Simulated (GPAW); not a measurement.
# GaAs (P6_3mc) in GPAW: notebook

One crystal, GaAs, is run at these levels: AM05, C09-vdW, PBEsol; tasks: band structure, equation of state.

All numbers are computed with GPAW 26.7.0; they aren't measurements. Logs are shortened: lines on timing, memory, paths and dates and some standing lists are left out, and cuts for length are marked. The log counts tension as positive stress, the text compression.

## Step 1: The crystal as given

It takes space group P6_3mc (No. 186, hexagonal). Conventional cell: a = 3.994 Å, b = 3.994 Å, c = 6.586 Å, α = 90.00°, β = 90.00°, γ = 120.00°. Around As (site symmetry 3m) lie 4 Ga at 2.45 to 2.46 Å. Around Ga (site symmetry 3m) lie 4 As at 2.45 to 2.46 Å.

Measurements of this composition are mostly on another form, of space group No. 216.

## Step 2: Band structure, AM05, spin-orbit coupling, no magnetisation

Contents of run.py:

```python
import numpy as np
from ase.dft.bandgap import bandgap
from ase.io import read, write
from ase.units import GPa
from gpaw import GPAW, PW, setup_paths
from gpaw.spinorbit import soc_eigenstates

setup_paths.insert(0, '.')

atoms = read('GaAs.xyz')

calc = GPAW(mode=PW(600),
            xc='AM05',
            kpts={'size': (6, 6, 3), 'gamma': True},
            occupations={'name': 'fermi-dirac', 'width': 0.05},
            nbands=18,
            convergence={'density': 1e-05, 'energy': 1e-05},
            maxiter=150,
            txt='gpaw.txt')
atoms.calc = calc
energy = atoms.get_potential_energy()
forces = atoms.get_forces()
stress = atoms.get_stress()
calc.write('gs.gpw')
write('result.traj', atoms)
print(f'Energy: {energy:.6f} eV')
print('Forces (eV/A):')
print(forces.round(4))
print('Stress (GPa):', (stress / GPa).round(3))
print('Fermi level:', round(calc.get_fermi_level(), 4), 'eV')
print(f'Gap: {bandgap(calc)[0]:.4f} eV, direct: {bandgap(calc, direct=True)[0]:.4f} eV')

path = atoms.cell.bandpath('GMKGALHA,LM,KH', npoints=100, eps=1e-4)
bs_calc = calc.fixed_density(kpts=path, symmetry='off', nbands=34,
                             convergence={'bands': 'CBM+6.0', 'eigenstates': 1e-6}, txt='bands.txt')
bs = bs_calc.band_structure()
bs.write('bs.json')
print(f'Gap on the path: {bandgap(bs_calc)[0]:.4f} eV')

soc = soc_eigenstates(bs_calc, theta=90, phi=45)
np.savetxt('soc_bands.dat', soc.eigenvalues(), fmt='%.4f')
mesh = soc_eigenstates('gs.gpw', theta=90, phi=45)
np.savetxt('soc_mesh.dat', mesh.eigenvalues(), fmt='%.4f')
print('Fermi level with spin-orbit coupling:', round(mesh.fermi_level, 4), 'eV')
```

Contents of GaAs.xyz:

```xyz
4
Lattice="3.9935904432 0.0000000000 0.0000000000 -1.9967952216 3.4585507761 0.0000000000 0.0000000000 0.0000000000 6.5861091900" Properties=species:S:1:pos:R:3 pbc="T T T"
As     1.9967952218      1.1528502586      5.7563641512
As    -0.0000000002      2.3057005175      2.4633095562
Ga     1.9967952218      1.1528502586      3.2929498759
Ga    -0.0000000002      2.3057005175      6.5860044709
```

Potentials or basis: PAW data sets generated in the run's folder for this functional, pw.

Started as:

```bash
$ gpaw-setup -f AM05 As Ga
$ OMP_NUM_THREADS=1 python run.py
```

gpaw.txt:

```text
__  _  _
 | _ |_)|_||  |
 |__||  | ||/\| - 26.7.0

Input parameters:
  mode=PW(ecut=600.0),
  convergence={'density': 1e-05, 'energy': 1e-05},
  kpts=MonkhorstPack(size=(6, 6, 3), gamma=True),
  maxiter=150,
  nbands=18,
  occupations=Occupations(name='fermi-dirac', width=0.05),
  xc=XC(name='AM05')

Diagonalizing LCAO Hamiltonian
Converting LCAO to pw mode

        Ga
            As

            Ga
        As

Atoms  # Å, Bohr magnetons
|   | symbol |         x |        y |        z |    initial magnetic moments |
|---|--------|-----------|----------|----------|-----------------------------|
| 0 |     As |  1.996795 | 1.152850 | 5.756364 | ( 0.0000,  0.0000,  0.0000) |
| 1 |     As | -0.000000 | 2.305701 | 2.463310 | ( 0.0000,  0.0000,  0.0000) |
| 2 |     Ga |  1.996795 | 1.152850 | 3.292950 | ( 0.0000,  0.0000,  0.0000) |
| 3 |     Ga | -0.000000 | 2.305701 | 6.586004 | ( 0.0000,  0.0000,  0.0000) |

Unit cell  # Å
| periodic |         x |        y |        z |  lengths |     angles |
|----------|-----------|----------|----------|----------|------------|
|      yes |  3.993590 | 0.000000 | 0.000000 | 3.993590 |  90.000000 |
|      yes | -1.996795 | 3.458551 | 0.000000 | 3.993590 |  90.000000 |
|      yes |  0.000000 | 0.000000 | 6.586109 | 6.586109 | 120.000000 |

Number of symmetries: 6
Symmetry operations  # r_c * U_cc + t_c -> r_c
|   | kind |            matrix            |
|---|------|------------------------------|
| 0 |  σ   |  1, 1, 0,  0,-1, 0,  0, 0, 1 |
| 1 |  E   |  1, 0, 0,  0, 1, 0,  0, 0, 1 |
| 2 |  C3  |  0, 1, 0, -1,-1, 0,  0, 0, 1 |
| 3 |  σ   |  0,-1, 0, -1, 0, 0,  0, 0, 1 |
| 4 |  σ   | -1, 0, 0,  1, 1, 0,  0, 0, 1 |
| 5 |  C3  | -1,-1, 0,  1, 0, 0,  0, 0, 1 |

BZ-sampling:
  Number of BZ points: 108
  Number of IBZ points: 17

  Monkhorst-Pack size: [6, 6, 3]
  Monkhorst-Pack shift: [0.08333333333333333, 0.08333333333333333, 0.0]

K-points  # in reciprocal-cell coordinates
|     |                                coordinates |     weight |
|-----|--------------------------------------------|------------|
|   0 | (  0.00000000,   0.00000000,   0.00000000) | 0.00925926 |
|   1 | (  0.00000000,   0.00000000,   0.33333333) | 0.01851852 |
|   2 | (  0.16666667,   0.00000000,  -0.33333333) | 0.05555556 |
|   3 | (  0.16666667,   0.00000000,   0.00000000) | 0.05555556 |
|   4 | (  0.16666667,   0.00000000,   0.33333333) | 0.05555556 |
|   5 | (  0.33333333,  -0.16666667,   0.00000000) | 0.05555556 |
|   6 | (  0.33333333,  -0.16666667,   0.33333333) | 0.11111111 |
|   7 | (  0.33333333,   0.00000000,  -0.33333333) | 0.05555556 |
|   8 | (  0.33333333,   0.00000000,   0.00000000) | 0.05555556 |
|   9 | (  0.33333333,   0.00000000,   0.33333333) | 0.05555556 |
| ... |                                            |            |
|  16 | (  0.50000000,   0.50000000,   0.33333333) | 0.05555556 |

Plane wave coefficients: 3051
Cutoff: 600.0 eV

Spin-components: 1 (collinear spins)
Bands:           18
Projectors:      20
Spin-degeneracy: 2
Datatype:        complex128

Parallelization:
  kpt:    1
  domain: 1
  band:   1

Density:
  Valence electrons: 16.0
  Components: 1
  Grid points: [24 24 40]
  Charge: 0.0  # |e|

Potential:
  Grid points: [24 24 40]

species:
  As:
    name:    Arsenic
    Z:       33.0
    valence: 5
    core:    28
    charge:  0.0  # [|e|]
    compensation charges:
      type: gauss
      rc: 0.33  # [Å]
      lmax: 2
    cutoffs:
      filter: 1.87  # [Å]
      core: 2.96  # [Å]
    projectors
    | kind |    occ | energy [eV] | rcut [Å] |
    |------|--------|-------------|----------|
    |   4s |  2.000 |     -14.452 |    1.058 |
    |   4p |  3.000 |      -5.157 |    1.058 |
    |    s |        |      12.760 |    1.058 |
    |    p |        |      22.054 |    1.058 |
    |    d |        |       0.000 |    1.058 |

    Using partial waves for As as LCAO basis

  Ga:
    name:    Gallium
    Z:       31.0
    valence: 3
    core:    28
    charge:  0.0  # [|e|]
    compensation charges:
      type: gauss
      rc: 0.37  # [Å]
      lmax: 2
    cutoffs:
      filter: 2.06  # [Å]
      core: 4.17  # [Å]
    projectors
    | kind |    occ | energy [eV] | rcut [Å] |
    |------|--------|-------------|----------|
    |   4s |  2.000 |      -8.914 |    1.164 |
    |   4p |  1.000 |      -2.533 |    1.164 |
    |    s |        |      18.298 |    1.164 |
    |    p |        |      24.678 |    1.164 |
    |    d |        |       0.000 |    1.164 |

    Using partial waves for Ga as LCAO basis

Reference energy: -228473.718644  # eV

eigensolver:
  PPCG
  Converge bands: occupied
  niter=2

density mixing:
  MSR1-Mixer
  Pratt-step length: 0.05
  Maximum mixing coefficient: 0.75
  Old densities: 10
  SVD Regularization: 0.005
  Good broyden scale: 1.0
  Trust region scale: 1.0
  Backstep threshold: 4.0
  History deletion threshold: 6.0
  Fourier metric: weight=20.0, sigma=0.015

occupation numbers:
  Fermi-Dirac:
    width: 0.0500  # eV

poisson solver:
  ecut: 4800.0  # eV

xc functional:
  name: AM05 with 2 nearest neighbor stencil

convergence criteria:
- Maximum integral of absolute [dens]ity change: 1e-05 electrons / valence electron
- Maximum [total energy] change in last 3 cyles: 1e-05 eV / valence electron
- Maximum integral of absolute [eigenst]ate change: 4e-08 eV^2 / valence electron
maximum number of iterations: 150

SCF iterations
|iter     | |      energy | eigst |  dens |
|---------|-|-------------|-------|-------|
|iter:   1| |  -17.251310 | -0.67 |       |
|iter:   2| |  -17.216872 | -2.99 | -0.90 |
|iter:   3| |  -17.059664 | -2.15 | -0.93 |
|iter:   4| |  -17.062369 | -3.67 | -1.53 |
|iter:   5| |  -17.062983 | -4.56 | -2.05 |
|iter:   6| |  -17.063045 | -5.77 | -2.74 |
|iter:   7| |  -17.063047c| -7.16 | -3.54 |
|iter:   8| |  -17.063047c| -8.02c| -4.13 |
|iter:   9| |  -17.063047c| -7.91c| -4.46 |
|iter:  10| |  -17.063047c| -8.62c| -5.22c|

Converged in 10 steps
Energy contributions relative to reference atoms: (reference = -228473.718644)

Energy contributions:
  Kinetic:          49.394818
  Coulomb:         -43.745480
  Zero:              0.029193
  External:          0.000000
  Xc:              -22.741532
  Entropy:          -0.000092
  Spinorbit:         0.000000
  ----------------------------
  Free energy:     -17.063093
  Extrapolated:    -17.063047

dipole moment: (-0.000036, -0.000058, 20.713575)  # |e|*Ang

Fermi level: 5.156
Eigenvalues  # (at kpt = [0.000, 0.000, 0.000])
| band index |      eig [eV] | occ [0-2] |
|------------|---------------|-----------|
|          0 |        -7.878 |     2.000 |
|          1 |        -6.273 |     2.000 |
|          2 |        -1.809 |     2.000 |
|          3 |         3.630 |     2.000 |
|          4 |         3.630 |     2.000 |
|          5 |         4.694 |     2.000 |
[... 8 lines left out ...]
|         14 |        10.280 |     0.000 |
|         15 |        12.229 |     0.000 |
|        ... |               |           |
|         17 |        12.892 |     0.000 |

Gap: 0.520 eV
Transition (v -> c):
  (s=0, k=0, n=7, [0.00, 0.00, 0.00]) -> (s=0, k=0, n=8, [0.00, 0.00, 0.00])
No difference between direct/indirect transitions

Forces  # eV/Ang
|        x |        y |        z |
|----------|----------|----------|
| -0.00000 | -0.00000 | -0.01309 |  # As   0
|  0.00000 |  0.00000 | -0.01319 |  # As   1
| -0.00000 | -0.00000 |  0.01312 |  # Ga   2
|  0.00000 | -0.00000 |  0.01313 |  # Ga   3

Stress tensor  # eV/Ang^3
|         x |         y |         z |
|-----------|-----------|-----------|
| -0.007136 | -0.000000 |  0.000000 |
| -0.000000 | -0.007136 | -0.000000 |
|  0.000000 | -0.000000 | -0.005435 |

# Writing to gs.gpw (mode='')
```

stdout:

```text
Energy: -17.063047 eV
Forces (eV/A):
[[-0.     -0.     -0.0131]
 [ 0.      0.     -0.0132]
 [-0.     -0.      0.0131]
 [ 0.     -0.      0.0131]]
Stress (GPa): [-1.143 -1.143 -0.871 -0.     0.    -0.   ]
Fermi level: 5.1559 eV
Gap: 0.5199 eV, direct: 0.5199 eV
Gap on the path: 0.5199 eV
Fermi level with spin-orbit coupling: 5.2021 eV
```

bands.txt:

```text
Diagonalizing LCAO Hamiltonian
Converting LCAO to pw mode
convergence criteria:
- Maximum integral of absolute [eigenst]ate change: 1e-06 eV^2 / valence electron
maximum number of iterations: 150

SCF iterations
|iter     | |      energy | eigst |  dens |
[... 104 lines left out ...]
         [0.5       , 0.        , 0.0625    ],
         [0.5       , 0.        , 0.        ],
         [0.33333333, 0.33333333, 0.        ],
         [0.33333333, 0.33333333, 0.07142857],
         [0.33333333, 0.33333333, 0.14285714],
         [0.33333333, 0.33333333, 0.21428571],
         [0.33333333, 0.33333333, 0.28571429],
         [0.33333333, 0.33333333, 0.35714286],
         [0.33333333, 0.33333333, 0.42857143],
         [0.33333333, 0.33333333, 0.5       ]])),
  maxiter=150,
  nbands=34,
  occupations=Occupations(name='fermi-dirac', width=0.05),
  symmetry=Symmetry(point_group=False, time_reversal=False),
  xc=XC(name='AM05')
```

Run time: 32 s. Hardware: 1 thread of AMD EPYC 9R45 (Zen 5), shared host; peak memory 0.48 GiB.

Results:

```yaml
Free_energy: -17.0631 eV
Pressure: 1.1 GPa
Largest_force: 0.013 eV/Å
Band_gap_on_the_k_mesh: 0.40 eV, direct
Band_gap_along_the_path: 0.40 eV, direct
```

Forces on the atoms (eV/Å):
```
As   0.000  0.000 -0.013
As   0.000  0.000 -0.013
Ga   0.000  0.000  0.013
Ga   0.000  0.000  0.013
```

Stress tensor (GPa, compression positive):
```
1.14 0.00 0.00
0.00 1.14 0.00
0.00 0.00 0.87
```

Levels at the corners of the path, in eV from the valence-band top:
```
point  band 13  band 14  band 15  band 16  band 17  band 18  band 19  band 20
    Γ    -0.10    -0.10     0.00     0.00     0.40     0.40     0.60     0.60
    M    -2.55    -2.55    -1.34    -1.34     1.21     1.21     2.19     2.19
    K    -3.20    -3.18    -2.94    -2.94     2.11     2.11     4.44     4.68
    Γ    -0.10    -0.10     0.00     0.00     0.40     0.40     0.60     0.60
    A    -0.72    -0.72    -0.72    -0.72     1.33     1.33     1.33     1.33
    L    -2.19    -2.19    -2.19    -2.19     1.18     1.18     1.18     1.18
    H    -1.89    -1.89    -1.84    -1.84     1.91     1.91     1.95     1.95
    A    -0.72    -0.72    -0.72    -0.72     1.33     1.33     1.33     1.33
    L    -2.19    -2.19    -2.19    -2.19     1.18     1.18     1.18     1.18
    M    -2.55    -2.55    -1.34    -1.34     1.21     1.21     2.19     2.19
    K    -3.20    -3.18    -2.94    -2.94     2.11     2.11     4.44     4.68
    H    -1.89    -1.89    -1.84    -1.84     1.91     1.91     1.95     1.95
```

Caveat: spin-orbit coupling was added after a scalar SCF, so levels and gaps hold it while energy, forces, pressure and moments don't; this program's spin-orbit splittings come out too wide for heavy elements. AM05 gaps usually lie below the measured ones, often by a third to a half.

[end of part 1 of 3]
